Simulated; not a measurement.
# Mn3Si (Fm-3m): notebook

The runs below take Mn3Si through relaxation of cell and atoms, single point, with BLYP, PBE.

All numbers are computed with an electronic-structure code; they aren't measurements. Logs are shortened: lines on timing, memory, paths and dates and some standing lists are left out, and cuts for length are marked.

**1. Starting point**

It takes space group Fm-3m (No. 225, cubic). The conventional cell has a = 5.722 Å, b = 5.722 Å, c = 5.722 Å, α = 90.00°, β = 90.00°, γ = 90.00°. Mn (site symmetry -43m) has 4 Mn at 2.48 Å and 4 Si at 2.48 Å as nearest neighbours. Around Mn (site symmetry m-3m) lie 8 Mn at 2.48 Å. Si (site symmetry m-3m) has 8 Mn at 2.48 Å as nearest neighbours.

**2. Relaxation of cell and atoms, BLYP, collinear spin, ferromagnetic start**

Contents of input.yaml:

```yaml
crystal:
  lattice:
    - [0.0, 2.861, 2.861]
    - [2.861, 0.0, 2.861]
    - [2.861, 2.861, 0.0]
  atoms:
    - { symbol: Mn, position: [0.75, 0.75, 0.75], spin: 4.0 }
    - { symbol: Mn, position: [0.25, 0.25, 0.25], spin: 4.0 }
    - { symbol: Mn, position: [0.5, 0.5, 0.5], spin: 4.0 }
    - { symbol: Si, position: [0.0, 0.0, 0.0] }
hamiltonian:
  xc: blyp
  pseudopotentials: { kind: paw }
magnetization:
  spin_polarized: true
kpoints:
  mp_grid: { grid: [8, 8, 8] }
scf:
  occupations: { method: fermi_dirac, width: 0.05 }
output:
  forces: true
  stress: true
  write_density: true
  write_potential: true
  elf: true
  volumetric_format: npy
relax:
  f_tol: 0.01
  max_steps: 40
  cell: { stress_tol: 0.05 }
```

Potentials or basis: built-in PAW.

Command:

```sh
$ dft run input.yaml --threads 2 --pin off --max-ram 5632MiB --backend cpu --events-out ev --progress --plain --runs-dir out
```

The log of the run:

```text
Warning: RAYON_NUM_THREADS=2 ignored (pool sized by the plan → 2); use --threads N
Engine: dft, x86_64-unknown-linux-gnu
Pseudopotentials: kind: paw
Pseudopotential: Mn, paw, valence charge 15, recommended cutoff 420 eV (normal), Mn.paw
Pseudopotential: Si, paw, valence charge 4, recommended cutoff 420 eV (normal), Si.paw
Functional definition: BLYP
  parameter beta = 0.0042
  parameter a = 0.04918
  parameter b = 0.132
  parameter c = 0.2533
  parameter d = 0.349
  exchange = b88_x(beta = beta)
  correlation = lyp_c(a = a, b = b, c = c, d = d)
Crystal: 4 atoms, lattice volume = 46.836 Å³
Basis set: ecut = 420 eV, 941 PW (Γ), exchange–correlation on 60×60×60 points (8 copies of the dense FFT grid, shifted against one another)
Bands: 37, of which v1, the nominal top of the filled ones, is band 25 counted from 1 (24 counted from 0)
Symmetry: 48 space group operations
Space group: Fm-3m (ITA 225), of the structure as read, at distance tolerance 3.6e-5 Å
Magnetic group: BNS 225.116 (UNI 1618), of the structure as read, at distance tolerance 3.6e-5 Å
k-points: 29 of 512
Non-local potential: Mn, projectors of the file, l = 0: 3, l = 1: 2, l = 2: 3, l = 3: 1
Non-local potential: Si, projectors of the file, l = 0: 2, l = 1: 2, l = 2: 2
PAW form: soft (Blöchl's): semilocal exchange-correlation on the pseudo side does not see the compensation charge
PAW frozen core: Mn, regenerated for the run's functional, and the local potential with it (the file was generated under x = pbe(κ = 0.804, μ = 0.2195149727645171), c = pbe(β = 0.06672455060314922))
PAW frozen core: Si, regenerated for the run's functional, and the local potential with it (the file was generated under x = pbe(κ = 0.804, μ = 0.2195149727645171), c = pbe(β = 0.06672455060314922))
PAW one-centre angular grid: Mn, 590 points (default); XC on 64 Gauss nodes
PAW one-centre angular grid: Si, 110 points (default); XC on 64 Gauss nodes
Initial density: superposition of atomic densities (chi_scale 0.1, normalization cell)
Starting moments: Σ|m| = 12 μB on 3 of 4 sites
Initial wavefunctions: pseudopotential atomic-orbital guess
Functional: x = b88, c = lyp
iter 1 solved again at ethr=2.01e-3 eV; its pass at ethr=3.10e-3 eV (dr2=9.83e-1 eV) is discarded
SCF iter   1: F=—  HF=-12352.092246 eV  |F-HF|=—  |Δ(HF+E_count)|=         —  Δρ=7.93e-2 (↑7.93e-2 ↓4.30e-2)  dr2=9.94e-1  dr2_m=1.47e0  M=9.151 μB ∫|m|=9.499 μB  β_m=0.30  ethr=2.01e-3  ⟨swp⟩=1.0  Hψ=10334  notcnv=0
Mixer restart at iter 1: flushing history
preconditioner: auto → Kerker (q_TF=auto, 2.749 Å⁻¹)  [metal: Δε(μ)=0.008 eV  Ē_g=8.331 eV  σ=0.050 eV  W_gap=0.04  n_scr=14 (ndim 8)  ℏωp=27.1 eV  f_vac=0.000  D(μ)=4.00/eV (n_scr^D=58)]
spin=Collinear: Kerker preconditioning applied to the charge; magnetization (m = ρ↑ − ρ↓) channel mixes plain (no charge-response kernel on spin).
SCF iter   2: F=—  HF=-12352.907301 eV  |F-HF|=—  |Δ(HF+E_count)|=   8.15e-1  Δρ=4.62e-2 (↑4.62e-2 ↓4.35e-2)  dr2=1.13e-1  dr2_m=8.32e-1  M=8.942 μB ∫|m|=9.316 μB  β_m=0.55  ethr=2.01e-3  ⟨swp⟩=2.2  Hψ=2994  notcnv=0
[... 78 lines left out ...]
Spin contamination: 1.3524 ħ² per cell (⟨S²⟩ above its minimum at these occupations)
Per-site moments (μB) at R_I (Å): [(-0.7836669540186092, 1.0213622229039139), (-0.7836669540186091, 1.021362222903914), (2.5027626613626786, 1.0213622229039139), (0.0409322629223105, 1.021362222903914)]
Free energy (F): -12358.377208 eV
Harris-Foulkes:  -12358.377208 eV  (|F-HF|=7.28e-12)
Internal energy: -12358.356757 eV  (E = F + TS)
E sigma→0 (E₀):  -12358.366983 eV
Entropy (-TS):   -0.020451 eV (-5.113 meV/atom)
Fermi energy:    17.699130 eV
--- Per-component energies (eV) ---
  E_band       = -535.223922
  E_kinetic    = 969.408939
  E_local      = -5746.579538  (includes V_loc(G=0)·N_el)
  E_nonlocal   = 743.482388
  E_hartree    = 2436.685232
  E_xc         = -394.698198
  E_vxc        = -480.840859  (∫ρ·V_xc dr)
  E_paw        = -4444.450318  (= ΣΔE_a)
  E_vpaw       = -894.064918  (= ΣTr[D̂ρ^β])
  E_aug_tail   = -0.000022  (compensation charges beyond the density's cutoff)
  E_ewald      = -5922.256834
  E_core_change = 0.051595  (= ΣΔE_core)
  E_smearing   = -0.020451  (= −TS)
  E_closure    = 0.000000  (closes the sum)
  Σ components = -12358.377208   (vs F -12358.377208, Δ=0.00e0)
--- Forces (eV/Å), atoms counted from 1 ---
  atom   1  Mn    -0.00000000     0.00000000     0.00000000
  atom   2  Mn    -0.00000000    -0.00000000    -0.00000000
  atom   3  Mn     0.00000000     0.00000000    -0.00000000
  atom   4  Si    -0.00000000    -0.00000000    -0.00000000
  max |Σ_I F_I| component: 1.50e-17 eV/Å
--- Stress (GPa, compression-positive) ---
       -0.001028       0.000000      -0.000000
        0.000000      -0.001028       0.000000
        0.000000       0.000000      -0.001028
  P = ⅓ Tr σ = -0.0010 GPa (-0.010 kbar)
--- Band table (eV; the first three rows and the last of 58) ---
  k-point 0 ↑: bands = ["-62.5724", "-60.6365", "-60.6122", "-31.4194", "-31.4194", "-31.4194", "-29.5558", "-29.5558", "-29.5558", "-29.4599", "-29.4599", "-29.4599", "6.7740", "13.9046", "13.9046", "14.1531", "14.1531", "14.1531", "15.2184", "15.2184", "15.2184", "17.5948", "17.5948", "18.4569", "18.4569", "18.4569", "18.9721", "18.9721", "21.0642", "22.4280", "22.4280", "22.4280", "23.8389", "23.8389", "23.8389", "27.3263", "27.3263"]
  k-point 1 ↑: bands = ["-62.5721", "-60.6358", "-60.6132", "-31.4202", "-31.4202", "-31.4195", "-29.5519", "-29.5519", "-29.5498", "-29.4668", "-29.4631", "-29.4631", "6.9789", "13.6815", "13.6815", "13.8665", "14.5487", "14.5487", "15.1471", "15.2101", "15.2101", "17.5626", "17.5626", "18.1900", "18.2789", "18.2789", "18.9406", "18.9406", "21.1717", "22.1748", "22.3565", "22.3565", "23.5992", "23.8881", "23.8881", "27.0122", "27.0122"]
  k-point 2 ↑: bands = ["-62.5714", "-60.6336", "-60.6161", "-31.4221", "-31.4221", "-31.4196", "-29.5411", "-29.5411", "-29.5355", "-29.4834", "-29.4722", "-29.4722", "7.5581", "13.0807", "13.5285", "13.5285", "14.9936", "15.0457", "15.0457", "15.3236", "15.3236", "17.4674", "17.4674", "17.8161", "17.9152", "17.9152", "18.7610", "18.7610", "20.2690", "21.8730", "22.2450", "22.2450", "23.7013", "23.7013", "24.6363", "27.2420", "27.2420"]
  k-point 28 ↓: bands = ["-61.4697", "-61.4697", "-59.7892", "-30.4185", "-30.3903", "-30.3496", "-30.3496", "-30.2812", "-30.2812", "-28.6982", "-28.6982", "-28.6837", "9.3837", "12.7138", "12.7138", "13.9650", "14.7552", "15.7591", "15.7591", "15.9854", "16.2124", "16.2124", "16.7819", "16.9400", "18.6510", "18.6510", "18.8883", "18.8883", "19.1535", "19.2040", "19.3886", "24.3781", "25.2772", "25.8674", "25.8674", "29.8703", "30.4053"]
--- Relaxed structure (3 steps of the walk, 3 accepted, 1 SCFs on fresh bases) ---
  F+E_penalty+E_count = -12358.37720850 eV   max|allowed force component| = 5.522e-17 eV/Å   (the final SCF, on the basis selected at the relaxed cell)
  cell:  # Å, volume = 46.7418 Å³
    - [5.811908725021531e-35, 2.8590727482845546, 2.8590727482845546]
    - [2.8590727482845546, 4.936141656867602e-35, 2.8590727482845546]
    - [2.8590727482845546, 2.8590727482845546, -7.404212485301404e-35]
  atoms:
    - { symbol: Mn, position: [0.7499999999999999, 0.7499999999999999, 0.7499999999999999] }
    - { symbol: Mn, position: [0.25, 0.25, 0.25] }
    - { symbol: Mn, position: [0.5, 0.5, 0.5] }
    - { symbol: Si, position: [1.76180348700663e-35, -2.286071502263267e-35, -1.6998993221957624e-35] }
```

rho_z.tsv:

```text
# z_ang	rho[e/angstrom^3]	rho_spin[e/angstrom^3]
# format = dft-planar-average/11
# lattice	0.000000000	2.859072748	2.859072748
# lattice	2.859072748	0.000000000	2.859072748
# lattice	2.859072748	2.859072748	-0.000000000
# sites	4
# site	25	4.288609122	4.288609122	4.288609122
# site	25	1.429536374	1.429536374	1.429536374
# site	25	2.859072748	2.859072748	2.859072748
# site	14	-0.000000000	0.000000000	-0.000000000
0.000000	3.662227e-1	-1.236074e-2
0.134778	3.868474e-1	-1.303792e-2
0.269556	4.551733e-1	-1.514376e-2
0.404334	5.847993e-1	-1.910131e-2
0.539112	7.812435e-1	-2.618447e-2
0.673890	1.023821e0	-3.775023e-2
[... 22 lines left out ...]
3.773783	4.551733e-1	-1.514376e-2
3.908561	3.868474e-1	-1.303792e-2
```

Run time: 7.7 s. Hardware: 2 threads of AMD EPYC 9R45 (Zen 5), shared host; peak memory 0.5 GiB.

Results:

* Free energy: -12358.3772 eV
* Relaxed volume: 11.69 Å³/atom
* Relaxed cell: a = 4.043 Å, b = 4.043 Å, c = 4.043 Å, α = 60.00°, β = 60.00°, γ = 60.00°
* Space group after relaxing (to 0.05 Å): Fm-3m (No. 225)
* Energy gained by relaxing: 0.0 meV/atom
* Ionic steps: 4
* Pressure after relaxing: 0.0 GPa
* Band gap on the k mesh: none (metal or under the smearing width)
* Net moment: 1.01 μB per cell
* Absolute moment: 4.35 μB per cell
* Site moments: Mn -0.78, +2.50; Si +0.04 μB

Step by step:
```
step  energy change (eV)  largest force (eV/Å)  volume (Å³)
   1              0.0000                0.0000        46.84
   2             -0.0001                0.0000        46.78
   3             -0.0001                0.0000        46.74
   4             -0.0001                0.0000        46.74
```

Final structure:
```cif
data_structure
_symmetry_space_group_name_H-M 'P 1'
_symmetry_Int_Tables_number 1
_cell_length_a 4.0433
_cell_length_b 4.0433
_cell_length_c 4.0433
_cell_angle_alpha 60.000
_cell_angle_beta 60.000
_cell_angle_gamma 60.000
_cell_volume 46.74
loop_
_atom_site_label
_atom_site_type_symbol
_atom_site_fract_x
_atom_site_fract_y
_atom_site_fract_z
_atom_site_occupancy
Mn1 Mn 0.75000 0.75000 0.75000 1
Mn2 Mn 0.25000 0.25000 0.25000 1
Mn3 Mn 0.50000 0.50000 0.50000 1
Si1 Si 0.00000 0.00000 0.00000 1
```

Levels at points of the mesh, in eV from the Fermi level:
Spin up:
| k point | band 21 | band 22 | band 23 | band 24 | band 25 | band 26 | band 27 | band 28 | band 29 | band 30 |
| --- | --- | --- | --- | --- | --- | --- | --- | --- | --- | --- |
| (0.00, 0.00, 0.00) | -2.48 | -0.10 | -0.10 | 0.76 | 0.76 | 0.76 | 1.27 | 1.27 | 3.37 | 4.73 |
| (0.00, 0.00, -0.50) | -1.44 | -0.47 | -0.46 | -0.46 | -0.27 | -0.27 | 0.58 | 0.58 | 0.82 | 4.47 |
| (0.00, -0.50, -0.50) | -2.19 | -1.58 | -1.02 | -0.11 | -0.11 | 0.21 | 0.78 | 0.88 | 0.88 | 1.22 |
Spin down:
```csv
k point,band 22,band 23,band 24,band 25,band 26,band 27
"(0.00, 0.00, 0.00)",0.07,0.07,0.07,0.84,0.84,1.84
"(0.00, 0.00, -0.50)",-1.12,-1.12,-1.12,0.94,0.94,1.41
"(0.00, -0.50, -0.50)",-0.75,-0.75,-0.19,0.56,0.79,0.89
```

Caveat: the plane-wave basis is chosen anew once the cell has moved, so the energies of steps on either side of that aren't comparable; the PAW data sets come from PBE, with cores solved anew for the run's functional, which leaves a small shift of forces and pressure; the starting moments weren't kept.

**3. Single point, PBE, collinear spin, ferromagnetic start**

Edit input.yaml of step 2 so:

```diff
@@ -11,3 +11,3 @@
 hamiltonian:
-  xc: blyp
+  xc: pbe
   pseudopotentials: { kind: paw }
@@ -18,3 +18,3 @@
 scf:
-  occupations: { method: fermi_dirac, width: 0.05 }
+  occupations: { method: gaussian, width: 0.012 }
 output:
@@ -22,9 +22,2 @@
   stress: true
-  write_density: true
-  write_potential: true
-  elf: true
-  volumetric_format: npy
-relax:
-  f_tol: 0.01
-  max_steps: 40
-  cell: { stress_tol: 0.05 }
+  eigenvalues: true
```

Potentials or basis: built-in PAW.

Command:

```sh
$ dft run input.yaml --threads 2 --pin off --max-ram 5632MiB --backend cpu --events-out ev --progress --plain --runs-dir out
```

Wall time 8.9 s (2 threads of AMD EPYC 9R45 (Zen 5), shared host); peak memory 0.61 GiB.

Results (log left out):

- Free energy: -12333.5660 eV
- Pressure: -8.0 GPa
- Band gap on the k mesh: none (metal or under the smearing width)
- Net moment: 1.01 μB per cell
- Absolute moment: 4.60 μB per cell
- Site moments: Mn -0.84, +2.61; Si +0.04 μB

Levels at points of the mesh, in eV from the Fermi level:
Spin up:
| k point | band 22 | band 23 | band 24 | band 25 | band 26 | band 27 | band 28 | band 29 |
| --- | --- | --- | --- | --- | --- | --- | --- | --- |
| (0.00, 0.00, 0.00) | -0.13 | -0.13 | 0.81 | 0.81 | 0.81 | 1.28 | 1.28 | 3.41 |
| (0.00, 0.00, -0.50) | -0.49 | -0.44 | -0.44 | -0.28 | -0.28 | 0.56 | 0.56 | 0.84 |
| (0.00, -0.50, -0.50) | -1.62 | -1.04 | -0.13 | -0.13 | 0.17 | 0.85 | 0.89 | 0.89 |
Spin down:
```csv
k point,band 22,band 23,band 24,band 25,band 26,band 27
"(0.00, 0.00, 0.00)",0.02,0.02,0.02,0.79,0.79,1.94
"(0.00, 0.00, -0.50)",-1.20,-1.18,-1.18,0.96,0.96,1.48
"(0.00, -0.50, -0.50)",-0.85,-0.85,-0.22,0.64,0.74,0.92
```

Caveat: the starting moments weren't kept.
